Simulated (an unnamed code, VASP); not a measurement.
This is a calculation of HfO2 for the unnamed code.

input.yaml

```yaml
crystal:
  lattice:
    - [5.118, 0.0, 0.0]
    - [0.0, 5.1857, 0.0]
    - [-0.8586630598, 0.0, 5.2138671406]
  atoms:
    - { symbol: Hf, position: [0.2755, 0.4603, 0.708] }
    - { symbol: Hf, position: [0.7245, 0.9603, 0.792] }
    - { symbol: Hf, position: [0.7245, 0.5397, 0.292] }
    - { symbol: Hf, position: [0.2755, 0.0397, 0.208] }
    - { symbol: O, position: [0.0742, 0.1684, 0.8467] }
    - { symbol: O, position: [0.9258, 0.6684, 0.6533] }
    - { symbol: O, position: [0.9258, 0.8316, 0.1533] }
    - { symbol: O, position: [0.0742, 0.3316, 0.3467] }
    - { symbol: O, position: [0.4487, 0.7419, 0.9801] }
    - { symbol: O, position: [0.5513, 0.2419, 0.5199] }
    - { symbol: O, position: [0.5513, 0.2581, 0.0199] }
    - { symbol: O, position: [0.4487, 0.7581, 0.4801] }
hamiltonian:
  xc: pbe
  pseudopotentials: { kind: paw }
kpoints:
  mp_grid: { grid: [5, 5, 5] }
scf:
  occupations: { method: gaussian, width: 0.014 }
output:
  forces: true
  stress: true
  eigenvalues: true
```

Potentials or basis: unnamed-code PAW.

The run is started by

```sh
$ dft run input.yaml --threads 4 --pin off --max-ram 11264MiB --backend cpu --events-out ev --progress --plain --runs-dir out
```

Q: Set up the same calculation for VASP 6.6.1. Potentials there: VASP PAW PBE potentials, release 64 (Hf_pv, O).

A: As run (the cutoff follows the program's own potentials):

The input INCAR:

```
PREC = Accurate
ENCUT = 520
EDIFF = 1E-7
ISMEAR = 0
SIGMA = 0.014
LREAL = False
LASPH = True
NELM = 80
ALGO = Normal
ISIF = 2
LWAVE = False
LCHARG = False
GGA = PE
```

KPOINTS

```
regular mesh
0
Gamma
  5 5 5
```

POSCAR

```
HfO2
1.0
    5.1180000000      0.0000000000      0.0000000000
    0.0000000000      5.1857000000      0.0000000000
   -0.8586630598      0.0000000000      5.2138671406
Hf O
4 8
Direct
    0.2755000000      0.4603000000      0.7080000000
    0.7245000000      0.9603000000      0.7920000000
    0.7245000000      0.5397000000      0.2920000000
    0.2755000000      0.0397000000      0.2080000000
    0.0742000000      0.1684000000      0.8467000000
    0.9258000000      0.6684000000      0.6533000000
    0.9258000000      0.8316000000      0.1533000000
    0.0742000000      0.3316000000      0.3467000000
    0.4487000000      0.7419000000      0.9801000000
    0.5513000000      0.2419000000      0.5199000000
    0.5513000000      0.2581000000      0.0199000000
    0.4487000000      0.7581000000      0.4801000000
```

Potentials or basis: VASP PAW PBE potentials, release 64 (Hf_pv, O).

Launch:

```bash
$ cat potpaw_PBE.64/Hf_pv/POTCAR potpaw_PBE.64/O/POTCAR > POTCAR
$ mpirun -np 1 vasp_std > vasp.out
```

Both were run:

|  | VASP | unnamed code | unnamed code less VASP |
| --- | --- | --- | --- |
| gap on the k mesh at the Fermi level (eV) | 4.16 | 4.21 | +0.041 |
| least direct gap on the mesh (eV) | 4.23 | 4.27 | +0.038 |
| pressure (GPa) | 2.7 | 5.9 | +3.21 |
| largest component of the traceless stress (GPa) | 0.68 | 0.66 | -0.016 |
| rms of the force components (eV/Å) | 0.169 | 0.186 | +0.0176 |

Atom by atom the forces differ by 0.034 eV/Å (rms over components). With one functional, cell and mesh, what is left measures potentials, basis and numerics. The two sets of potentials don't hold the same shells in valence.

Caveats: spin-orbit coupling is left out, which moves the levels of the heavy elements; an odd mesh through Γ misses points on the zone boundary, where band edges often lie (VASP); odd divisions of the mesh miss points on the zone boundary, where band edges often lie, so the gap on the mesh can be too wide (unnamed code); the pressure holds a Pulay correction of +0.8 GPa for the finite cutoff (unnamed code). As with any semilocal functional, this PBE gap is likely too small.

How long it took:

|  | unnamed code | VASP |
| --- | --- | --- |
| wall time | 16 s | not given |
| run on | 4 threads | 1 core |
| processor | Intel Xeon at 2.5 GHz (Skylake/Cascade Lake) | Intel Xeon Platinum 8488C (Sapphire Rapids) |
| launch command | `dft run input.yaml --threads 4 --pin off --max-ram 11264MiB --backend cpu --events-out ev --progress --plain --runs-dir out` | `mpirun -np 1 vasp_std > vasp.out` |

Each run was timed once on a shared host, so it is rough. A time includes anything else that the run computed. The unnamed code was a development build.
